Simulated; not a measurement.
Crystal: CaFe2P2.

```xyz
5
Lattice="-1.9275 1.9275 4.9925 1.9275 -1.9275 4.9925 1.9275 1.9275 -4.9925" Properties=species:S:1:pos:R:3 pbc="T T T"
Fe    1.9275    0.0000    2.4962
Fe    0.0000    1.9275    2.4962
Ca    0.0000    0.0000    0.0000
P     0.0000    0.0000    6.3475
P     0.0000    0.0000    3.6375
```

Base run:

| Property | Result |
| --- | --- |
| Program | unnamed code |
| Functional | PBE |
| Potentials or basis | built-in PAW |
| Cutoff | 420 eV (not typed: the program's choice for these potentials) |
| k mesh | 8 × 8 × 8 |
| Occupations | fermi-dirac, width 0.05 eV |
| Spin | collinear spin, ferromagnetic start |
| Starting moments | [1.5, 1.5, 0.0, 0.0, 0.0] μB |
| Fixed moment | 3 μB |

Its results: pressure 0.7 GPa; site moments Fe +1.40; Ca +0.03; P -0.01 μB; largest force 0.154 eV/Å.

After a change of settings the same cell gave: pressure 12.5 GPa; site moments Fe +2.45; Ca +0.12; P +0.11 μB; largest force 1.786 eV/Å. Which change was it?
A. fixed moment from 3 μB to 4.5 μB; moments at the start from [1.5, 1.5, 0.0, 0.0, 0.0] to [2.25, 2.25, 0.0, 0.0, 0.0]
B. fixed moment from 3 μB to 6 μB; moments at the start from [1.5, 1.5, 0.0, 0.0, 0.0] to [3.0, 3.0, 0.0, 0.0, 0.0]
C. fixed moment from 3 μB to 1.5 μB; moments at the start from [1.5, 1.5, 0.0, 0.0, 0.0] to [0.75, 0.75, 0.0, 0.0, 0.0]
D. fixed moment from 3 μB to 12 μB; moments at the start from [1.5, 1.5, 0.0, 0.0, 0.0] to [6.0, 6.0, 0.0, 0.0, 0.0]

B.

Caveats: the total moment is fixed, so each spin has its own Fermi level; only a ferromagnetic start was run, and an antiferromagnetic order may lie lower in energy; the thresholds are loose for stress; forces of over 1 eV/Å show positions far from the minimum, so gaps and moduli don't describe the material at rest (some runs).

Time and hardware: 7 timed runs behind this (PBE single point; inputs of 5 atoms) needed 9.7 to 15 s of wall time each (median 14 s), on 2 threads of Arm Neoverse V2. Launch command: `dft run input.yaml --threads 2 --pin off --max-ram 5632MiB --backend cpu --events-out ev --progress --plain --runs-dir out`. The hosts were shared, and the program was a development build.
